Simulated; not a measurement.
Bi2WO6 (Aea2) from a database of computed structures was put through the program (plane waves). The geometry is the r2SCAN minimum.

The cell:
```
Bi W O
1.0
     5.49576    0.00000    0.00000
     0.00000    8.28042    2.75905
     0.00000   -8.28042    2.75905
Bi W O
4 2 12
Direct
  0.02466 0.71792 0.37140
  0.97534 0.37140 0.71792
  0.47534 0.21792 0.87140
  0.52466 0.87140 0.21792
  0.50000 0.50770 0.50770
  0.00000 0.00770 0.00770
  0.42259 0.54068 0.32651
  0.57741 0.32651 0.54068
  0.07741 0.04068 0.82651
  0.92259 0.82651 0.04068
  0.24340 0.19454 0.23558
  0.75660 0.23558 0.19454
  0.76594 0.00846 0.50721
  0.23406 0.50721 0.00846
  0.73406 0.50846 0.00721
  0.26594 0.00721 0.50846
  0.74340 0.73558 0.69454
  0.25660 0.69454 0.73558
```

Main lines of the log:
```
scf.n_extra_bands = 8 over 80 filled bands (N_el = 160.0): the run solves 88 bands
Pseudopotential: Bi, paw, valence charge 15, recommended cutoff 420 eV (normal)
Pseudopotential: W, paw, valence charge 14, recommended cutoff 420 eV (normal)
Pseudopotential: O, paw, valence charge 6, recommended cutoff 420 eV (normal)
Functional definition: PBE
Crystal: 18 atoms, lattice volume = 251.113 Å³
Basis set: ecut = 420 eV, 4917 PW (Γ)
Bands: 88, of which v1, the nominal top of the filled ones, is band 80 counted from 1 (79 counted from 0)
Symmetry: 4 space group operations
Space group: Aea2 (ITA 41)
k-points: 52 of 216 (time reversal used)
preconditioner: auto → Resta (q_TF=auto, 2.531 Å⁻¹)  ε∞=4.7  [insulator: Δε(μ)=2.205 eV  σ=0.020 eV  ℏωp=28.1 eV]
SCF 1 converged in 9 iterations: F = -77165.982373 eV  dr2 = 7.88e-9
NSCF: frozen V_eff on 114 k-points
SCF converged after 9 iterations
Free energy (F): -77165.982373 eV
Fermi energy:    10.577815 eV
--- Per-component energies (eV) ---
  E_band       = -792.805066
  E_kinetic    = 4202.728287
  E_local      = -11862.555505
  E_nonlocal   = 2832.309085
  E_hartree    = 4021.340126
  E_xc         = -2025.574177
  E_vxc        = -2184.385090
  E_paw        = -61673.565446
  E_vpaw       = -1823.609281
  E_ewald      = -12660.692024
--- Forces (eV/Å), atoms counted from 1 ---
  atom   1  Bi    -0.11536    -0.26980    -0.16303
  atom   2  Bi      0.11536      0.26980    -0.16303
  atom   3  Bi      0.11536    -0.26980    -0.16303
  atom   4  Bi    -0.11536      0.26980    -0.16303
  atom   5  W       0.00000      0.00000    -0.28934
  atom   6  W       0.00000      0.00000    -0.28934
  atom   7  O     -0.07325      0.29625    -0.03713
  atom   8  O       0.07325    -0.29625    -0.03713
  atom   9  O       0.07325      0.29625    -0.03713
  atom  10  O     -0.07325    -0.29625    -0.03713
  atom  11  O       0.27378    -0.12755      0.23031
  atom  12  O     -0.27378      0.12755      0.23031
  atom  13  O     -0.00947    -0.13476      0.11450
  atom  14  O       0.00947      0.13476      0.11450
  atom  15  O       0.00947    -0.13476      0.11450
  atom  16  O     -0.00947      0.13476      0.11450
  atom  17  O       0.27378      0.12755      0.23031
  atom  18  O     -0.27378    -0.12755      0.23031
--- Stress (GPa, compression-positive) ---
        5.364949       0.000000       0.000000
        0.000000       5.360759       0.000000
        0.000000       0.000000       5.250838
  P = ⅓ Tr σ = 5.3255 GPa (53.255 kbar)
--- Band table (eV; the first three rows and the last of 52) ---
  k-point 0: bands = […, 8.8308, 8.8312, 8.8315, 8.9745, 8.9834, 9.2776, 11.7271, 12.6140, 12.8717, 13.1499, …]
  k-point 1: bands = […, 8.7125, 8.8143, 8.8252, 8.9841, 8.9900, 9.2719, 11.8570, 12.8797, 12.9575, 13.1554, …]
  k-point 2: bands = […, 8.6733, 8.7512, 8.8927, 8.9603, 8.9627, 9.2391, 12.2665, 12.8645, 13.1941, 13.2556, …]
  k-point 51: bands = […, 8.5861, 8.5861, 8.7307, 8.7307, 9.1942, 9.1942, 12.4668, 12.4668, 12.9064, 12.9064, …]
```

Q: What input produced it? Give the YAML, leaving the band path aside.

A:
```yaml
crystal:
  # lattice and atoms as above
kpoints:
  mp_grid: { grid: [6, 6, 6] }
hamiltonian:
  xc: pbe
scf:
  occupations: { method: fermi_dirac, width: 0.02 }
  n_extra_bands: 8
output:
  forces: true
  stress: true
  eigenvalues: true
```
A single point prints forces and stress when the output block asks for them. Keys that only write grids to files are left aside. Not every key shows in the log; this is the file that was used.

It took 17 s on 1 × NVIDIA H100 80GB HBM3 with 2 threads of AMD EPYC 7R13 Processor (Zen 3), on a shared host, load about 3.3 per core; peak host memory 1.8 GiB.

No spin polarisation and no zero-point or thermal motion.

Spin-orbit coupling is left out; in compounds of Pb, Bi, Tl or Hg it can lower a gap by up to about 1 eV, split its edges or invert the bands.
